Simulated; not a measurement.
Relaxed sheet of As, cell area A = 11.047 Å²:

```yaml
crystal:
  lattice:
    - [3.57162, 0.00000, 0.00000]
    - [-1.78581, 3.09312, 0.00000]
    - [0.00000, 0.00000, 28.57424]
  periodic: [true, true, false]
  atoms:
    - { symbol: As, position: [0.33333, 0.66667, 0.47555] }
    - { symbol: As, position: [0.66667, 0.33333, 0.52445] }
```

Computed with DFT PBE+D3(BJ), scalar-relativistic, plane waves, PAW. Settings: cutoff 420 eV, Γ-centred mesh 9×9×1 on the computed 2-atom cell, Gaussian smearing of 0.02 eV; no spin polarisation. No periodic images along c.

Under biaxial strain, atoms relaxed, stress positive in compression; ΔE is the free energy at this smearing, of which the stress is the derivative:

| strain (%) | σxx (N/m) | σyy (N/m) | ΔE (meV/cell) | thickness (Å) |
| --- | --- | --- | --- | --- |
| -2 | 1.413 | 1.413 | 18.55 | 1.417 |
| +2 | -1.182 | -1.182 | 17.11 | 1.378 |

Question: Which in-plane elastic constants follow from the stresses?

Answer: With εxx = εyy = ε the tension along x is (C11 + C12)ε. The central difference gives C11 + C12 = (1.413 − (-1.182))/0.04 = 64.9 N/m and C22 + C12 = 64.9 N/m. The layer modulus for a change of area, (C11 + C22 + 2C12)/4, is 32.4 N/m.

Question: Do the energies agree?

Answer: The second difference [ΔE(−ε) + ΔE(+ε)]/(A·ε²) = (18.55 + 17.11) meV/(11.047 Å² × 0.0004) × 16.02 N/m per eV/Å² = 129.3 N/m should equal C11 + C22 + 2C12 = 129.7 N/m; they differ by 0.4 %, so the two routes agree. The stress in compression and in tension differ in size because of the third-order constants.

Question: The unstrained thickness between the outer atoms is 1.398 Å. How does it respond?

Answer: d ln t/dε = (1.378 − 1.417)/(1.398 × 0.04) = -0.70: the sheet thins as it is stretched, as its bonds turn towards the plane.

Question: The gap on the k mesh is 1.318 eV at −2 %, 1.550 eV unstrained and 1.741 eV at +2 %. What is its slope?

Answer: On the stretched side 96 meV a percent, on the compressed side 116 meV a percent.

Wall times with 2 atoms in the input, where recorded: PBE+D3(BJ) relaxation (5 runs), 16 to 25 s each; PBE+D3(BJ) cell relaxation (2 runs), 23 to 92 s each. They ran on one thread of Intel Xeon Platinum 8259CL (Skylake/Cascade Lake), where recorded. Launch command of the longest: `dft run input.yaml --threads 1 --pin off --max-ram 2560MiB --backend cpu --events-out ev --progress --plain --runs-dir out`. The times give a sense of scale, and aren't a controlled comparison. Some hosts were shared, and the program was a development build.
